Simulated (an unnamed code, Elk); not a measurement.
Files that Elk wrote for MgRh, in atomic units. Theory: DFT, PBE, all-electron APW+lo, Dirac cores, scalar-relativistic bands in Elk 11.2.3 with local patches.

```
CELL_PARAMETERS angstrom
3.09920 0.00000 0.00000
0.00000 3.09920 0.00000
0.00000 0.00000 3.09920
ATOMIC_POSITIONS crystal
Mg 0.00000 0.00000 0.00000
Rh 0.50000 0.50000 0.50000
```

The cell is COD entry 1539836, as deposited and not checked against the literature; nothing was relaxed.

Sampling and basis: a Γ-centred 11×11×11 k mesh, Fermi–Dirac smearing of 0.0272 eV, R·Kmax = 8 on the mean sphere radius, lmax = 10, no spin polarisation; local orbitals for empty d or f shells were added to the species files; the unnamed code's LAPW agrees with Elk's plain run of this crystal in finding no gap (where the two part, Elk's levels and gaps are left out).

Spin polarisation is left out, and whether a magnetic state lies lower isn't shown here.

LINENGY.OUT

```
Species : 1 (Mg), atom : 1
 APW functions :
  l = 0, energy derivative = 0 :   0.1500000000    
  l = 1, energy derivative = 0 :   0.1500000000    
  l = 2, energy derivative = 0 :   0.1500000000    
  l = 3, energy derivative = 0 :   0.1500000000    
  l = 4, energy derivative = 0 :   0.1500000000    
  l = 5, energy derivative = 0 :   0.1500000000    
  l = 6, energy derivative = 0 :   0.1500000000    
  l = 7, energy derivative = 0 :   0.1500000000    
  l = 8, energy derivative = 0 :   0.1500000000    
  l = 9, energy derivative = 0 :   0.1500000000    
  l = 10, energy derivative = 0 :   0.1500000000    
 local-orbital functions :
  l.o. = 1, l = 0, energy derivative = 0 :   0.1500000000    
  l.o. = 1, l = 0, energy derivative = 1 :   0.1500000000    
  l.o. = 2, l = 1, energy derivative = 0 :   0.1500000000    
  l.o. = 2, l = 1, energy derivative = 1 :   0.1500000000    
  l.o. = 3, l = 0, energy derivative = 0 :   0.1500000000    
  l.o. = 3, l = 0, energy derivative = 0 :   -2.457957194    
  l.o. = 4, l = 1, energy derivative = 0 :   0.1500000000    
  l.o. = 4, l = 1, energy derivative = 0 :   -1.235820321    
  l.o. = 5, l = 2, energy derivative = 0 :   0.3000000000    
  l.o. = 5, l = 2, energy derivative = 1 :   0.3000000000    
  l.o. = 6, l = 1, energy derivative = 0 :   0.1500000000    
  l.o. = 6, l = 1, energy derivative = 1 :   0.1500000000    
  l.o. = 6, l = 1, energy derivative = 2 :   0.1500000000    
  l.o. = 7, l = 2, energy derivative = 0 :   0.3000000000    
  l.o. = 7, l = 2, energy derivative = 1 :   0.3000000000    
  l.o. = 7, l = 2, energy derivative = 2 :   0.3000000000    
Species : 2 (Rh), atom : 1
 APW functions :
  l = 0, energy derivative = 0 :   0.1500000000    
  l = 1, energy derivative = 0 :   0.1500000000    
  l = 2, energy derivative = 0 :   0.1500000000    
  l = 3, energy derivative = 0 :   0.1500000000    
  l = 4, energy derivative = 0 :   0.1500000000    
  l = 5, energy derivative = 0 :   0.1500000000    
  l = 6, energy derivative = 0 :   0.1500000000    
  l = 7, energy derivative = 0 :   0.1500000000    
  l = 8, energy derivative = 0 :   0.1500000000    
  l = 9, energy derivative = 0 :   0.1500000000    
  l = 10, energy derivative = 0 :   0.1500000000    
 local-orbital functions :
  l.o. = 1, l = 0, energy derivative = 0 :   0.1500000000    
  l.o. = 1, l = 0, energy derivative = 1 :   0.1500000000    
  l.o. = 2, l = 1, energy derivative = 0 :   0.1500000000    
  l.o. = 2, l = 1, energy derivative = 1 :   0.1500000000    
  l.o. = 3, l = 2, energy derivative = 0 :   0.1500000000    
  l.o. = 3, l = 2, energy derivative = 1 :   0.1500000000    
  l.o. = 4, l = 0, energy derivative = 0 :   0.1500000000    
  l.o. = 4, l = 0, energy derivative = 0 :   -2.574813556    
  l.o. = 5, l = 1, energy derivative = 0 :   0.1500000000    
  l.o. = 5, l = 1, energy derivative = 0 :   -1.395570655    
  l.o. = 6, l = 2, energy derivative = 0 :   0.1500000000    
  l.o. = 6, l = 2, energy derivative = 0 :   0.2787925443
```

EVALCORE.OUT

```
Species :    1 (Mg), atom :    1
 n =  1, l =  0, k =  1 :   -45.80419850    
Species :    2 (Rh), atom :    1
 n =  1, l =  0, k =  1 :   -845.7717175    
 n =  2, l =  0, k =  1 :   -122.2095034    
 n =  2, l =  1, k =  1 :   -113.1153849    
 n =  2, l =  1, k =  2 :   -107.8004923    
 n =  3, l =  0, k =  1 :   -21.47067497    
 n =  3, l =  1, k =  1 :   -17.91178633    
 n =  3, l =  1, k =  2 :   -16.99730280    
 n =  3, l =  2, k =  2 :   -10.69869541    
 n =  3, l =  2, k =  3 :   -10.51832015
```

Question: The reference level, the Fermi level, lies at 0.26269 Ha. How far below it, in eV, is the 1s level of the first atom?

Answer: 1253.5 eV.

Wall times with 2 atoms in the input: unnamed code, 25 s on one thread (processor not recorded). The unnamed code was a development build.
